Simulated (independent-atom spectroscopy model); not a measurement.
**Simulated characterisation of NaPPdS₄**

Density 2.936 g/cm³ (from a cell in the Crystallography Open Database); formula mass 289 g/mol; mass fractions Na 8.0 %, P 10.7 %, Pd 36.9 %, S 44.4 %.

**Ion backscattering.** Calculated for a thin film: kinematic factor at the mean atomic weight, Rutherford cross section in the laboratory frame with L'Ecuyer screening, area = atoms × cross section. Energy loss, isotope splitting and nuclear resonances are left out, resolution is ideal, and atoms about as light as the ion give no peak.

Conditions: 2 MeV ⁷Li ions, scattering angle 170°.

```
energy (keV)  assignment  relative intensity  kinematic factor  cross section (b/sr)
         572          Na                 4.8            0.2860                 0.295
         801           P                 9.8            0.4005                 0.598
         827           S                44.7            0.4135                 0.686
        1539          Pd               100.0            0.7694                  6.13
```

**Neutron scattering length density.** Computed from tabulated neutron scattering lengths and cross sections; absorption goes as the wavelength, and magnetic scattering is left out.

Wavelength 4.75 Å.

| Quantity | Value |
| --- | --- |
| Scattering length density | 1.60 × 10⁻⁶ Å⁻² |
| Critical q | 0.00896 Å⁻¹ |
| Absorption coefficient | 0.157 cm⁻¹ |
| Incoherent coefficient | 0.0107 cm⁻¹ |
| N × coherent cross section (no crystal structure) | 0.0823 cm⁻¹ |
| 1/e length, absorption and incoherent | 59.5 mm |
| X-ray scattering length density at Cu Kα (rₑNΣf₁, Henke) | 23.8 × 10⁻⁶ Å⁻² |
